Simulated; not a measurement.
TlSn, space group Cm: a test of the smearing width, run with the DFT code, driven from Python.

The script, `tlsn.py`:
```python
"""Smearing width test for TlSn."""

import dft
from tabulate import tabulate

system = (
    dft.Lattice.of([2.79105, -1.77738, 0.0], [2.79105, 1.77738, 0.0], [-1.22782, 0.0, 5.834])
    .atom("Tl", [0.32707, 0.32707, 0.24303])
    .atom("Sn", [0.67293, 0.67293, 0.75697])
)

base = system.calculation().functional("lda").kpoints(density=5.1)

rows = []
for value in [0.25, 0.15, 0.1, 0.05, 0.025]:
    summary = base.occupations("fermi_dirac", width=value).run(threads=1, pin="off").report
    rows.append((value, summary["free_energy_ev"] / len(summary["lattice"]["sites"]), summary["n_iterations"], summary["n_kpoints"]))

print(tabulate(rows, headers=["width (eV)", "F/atom (eV)", "iterations", "k-points"], floatfmt=".4f", tablefmt="github"))

# differences from the last row
for row in rows[:-1]:
    shift = 1000 * (row[1] - rows[-1][1])
    print(f"{row[0]}: {shift:+.2f} meV/atom" + ("  (within 1 meV)" if abs(shift) < 1 else ""))
```

Its results, one of them left out:

| width (eV) | F less the first row (meV/atom) |
| --- | --- |
| 0.025 | 0.00 |
| 0.05 | -1.75 |
| 0.1 | -8.11 |
| 0.15 | ? |
| 0.25 | -51.57 |

What is the missing value at a width of 0.15 eV?

For this scheme F falls about as the square of the width where the density of states is smooth. A straight line through the rows shown, against the width squared, has slope -831.2 meV/eV² and intercept 0.36 meV, which gives -18.34 meV at 0.15 eV. The run gave -18.43 meV, a miss of 0.09 meV.

Notes:
- The narrowest width needs the finest mesh, so the last row is no converged reference.
- Spin-orbit coupling, which matters for elements this heavy, is left out.
- The structure comes from a database of computed cells and needn't be a stable or known phase.
- The whole script took 34 s on 1 thread of Intel(R) Xeon(R) 6975P-C (Granite Rapids), with other jobs on the host, peak memory 0.57 GiB.
